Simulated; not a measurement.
Sr2RuO4: constraining the magnetisation

System: Sr2RuO4, an experimental structure (space group I4/mmm); the cell holds 7 atoms. Source: COD entry 1008659; the sample's temperature and pressure aren't taken into account, and it need not be the stable phase.

```
CELL_PARAMETERS angstrom
-1.93650 1.93650 6.36615
1.93650 -1.93650 6.36615
1.93650 1.93650 -6.36615
ATOMIC_POSITIONS crystal
Sr 0.35250 0.35250 0.00000
Sr 0.64750 0.64750 0.00000
Ru 0.00000 0.00000 0.00000
O 0.50000 0.00000 0.50000
O 0.00000 0.50000 0.50000
O 0.16240 0.16240 0.00000
O 0.83760 0.83760 0.00000
```

Numbers behind element symbols give the atom's place in this list.

Computed with DFT, PBE+U, PAW, plane waves, scalar-relativistic.

```
Hubbard term (Dudarev form) : U − J = 1.9 eV on Ru d, on Löwdin-orthonormalised all-electron atomic orbitals
Plane-wave cutoff           : 420 eV
k-point mesh                : 5×5×7 (Γ-centred)
Occupations                 : Fermi–Dirac smearing, 0.1 eV
```

Site moments are integrals over atomic spheres and don't add up to the total.

A static U favours moments and orbital order; the result depends on U and need not be the measured state.

For a metal this mesh leaves errors of several meV/atom. The mesh has less symmetry than the lattice, which lowers the symmetry of the run.

The total moment of the cell is held fixed (separate Fermi levels for the two spins), shared at the start among the Ru atoms with one sign; no search for lower states follows. Energies are free energies per cell above the lowest run, the runs with a free moment included. A row is the solution that its start led to, not a proven minimum at that M. The run at M = 0 starts without moments and gives the spin-unpolarised solution. The cell holds one magnetic atom, so only parallel order fits; orders in a larger cell may lie lower. The program warns that the SCF threshold is loose for stress, so pressures can be off by 0.1 GPa or more.

The run at M = 1.49 μB took 14 s on 2 threads of Intel(R) Xeon(R) 6975P-C, on a shared host, peak memory 0.78 GiB.

```csv
fixed M (μB/cell),F − F(lowest) (meV/cell),moments of Ru3 O4 O5 (μB),pressure (GPa)
0.00,95,0.00 0.00 0.00,2.5
0.37,85,0.20 0.05 0.05,2.6
0.75,66,0.39 0.09 0.09,2.8
1.12,43,0.58 0.12 0.12,3.0
1.49,19,0.77 0.16 0.16,3.4
1.86,1,0.96 0.20 0.20,4.0
2.24,111,1.19 0.21 0.21,5.2
2.61,335,1.42 0.22 0.22,6.8
2.98,607,1.64 0.22 0.22,8.6
```

The lowest fixed-moment run is the one at M = 1.86 μB (1 meV). With the constraint released: “usual moment, free total moment [Ru3 2.00 μB]” ends at 1.91 μB, 0 meV; “usual moment scaled by 0.1, free total moment [Ru3 0.20 μB]” ends at 1.91 μB, 0 meV. The k-mesh has less symmetry than the lattice, and differences of a few meV aren't converged.
